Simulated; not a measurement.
Write the native input for the program that does the following.

| Quantity | Value |
| --- | --- |
| Task | relaxation of cell and atoms |
| Functional | PBEsol |
| Potentials or basis | built-in PAW |
| Cutoff | 420 eV (not typed: the program's choice for these potentials) |
| k mesh | 8 × 8 × 4 |
| Occupations | fermi-dirac, width 0.05 eV |
| Spin | no spin polarisation |
| Target pressure | 5 GPa |
| Target pressure (GPa) | 5 |

Crystal: Mg5Se.

```
Se Mg
1.0
     5.42047   -1.72051    0.00000
     5.42047    1.72051    0.00000
    -2.39049    0.00000    7.55143
Se Mg
1 5
Direct
  0.58323 0.58323 0.70353
  0.27959 0.27959 0.67299
  0.95013 0.95013 0.45440
  0.65687 0.65687 0.29167
  0.33964 0.33964 0.10467
  0.02386 0.02386 0.93941
```

The cell comes from a database or a generator and needn't be the stable form of this composition.

The input as run:

input.yaml

```yaml
crystal:
  lattice:
    - [5.420468, -1.720512, 0.0]
    - [5.420468, 1.720512, 0.0]
    - [-2.390487, 0.0, 7.551429]
  atoms:
    - { symbol: Se, position: [0.583233, 0.583233, 0.703526] }
    - { symbol: Mg, position: [0.279588, 0.279588, 0.672988] }
    - { symbol: Mg, position: [0.95013, 0.95013, 0.454399] }
    - { symbol: Mg, position: [0.656875, 0.656875, 0.29167] }
    - { symbol: Mg, position: [0.339645, 0.339645, 0.10467] }
    - { symbol: Mg, position: [0.023862, 0.023862, 0.939414] }
hamiltonian:
  xc: pbesol
  pseudopotentials: { kind: paw }
kpoints:
  mp_grid: { grid: [8, 8, 4] }
scf:
  occupations: { method: fermi_dirac, width: 0.05 }
output:
  forces: true
  stress: true
  eigenvalues: true
relax:
  f_tol: 0.01
  max_steps: 40
  cell: { stress_tol: 0.05, p_target: 5.0 }
```

Potentials or basis: built-in PAW.

Run with:

```sh
$ dft run input.yaml --threads 2 --pin off --max-ram 5632MiB --backend cpu --events-out ev --progress --plain --runs-dir out
```

It gave:

The relaxed volume is 20.23 Å³/atom, the relaxed cell is a = 5.477 Å, b = 5.477 Å, c = 7.193 Å, α = 104.85°, β = 104.85°, γ = 35.73° and the space group after relaxing (to 0.05 Å) is Cm (No. 8). The energy change on relaxing (the enthalpy is what falls) is +33.3 meV/atom, the ionic steps are 9 and the pressure after relaxing is 5.0 GPa. The largest force after relaxing is 0.008 eV/Å and the band gap on the k mesh is none (metal or under the smearing width).

Caveat: the plane-wave basis is chosen anew once the cell has moved, so the energies of steps on either side of that aren't comparable; the PAW data sets come from PBE, with cores solved anew for the run's functional, which leaves a small shift of forces and pressure.

It took 2.2 min on 2 threads of Intel(R) Xeon(R) Platinum 8375C CPU @ 2.90GHz (Ice Lake), on a shared host, peak memory 0.68 GiB.
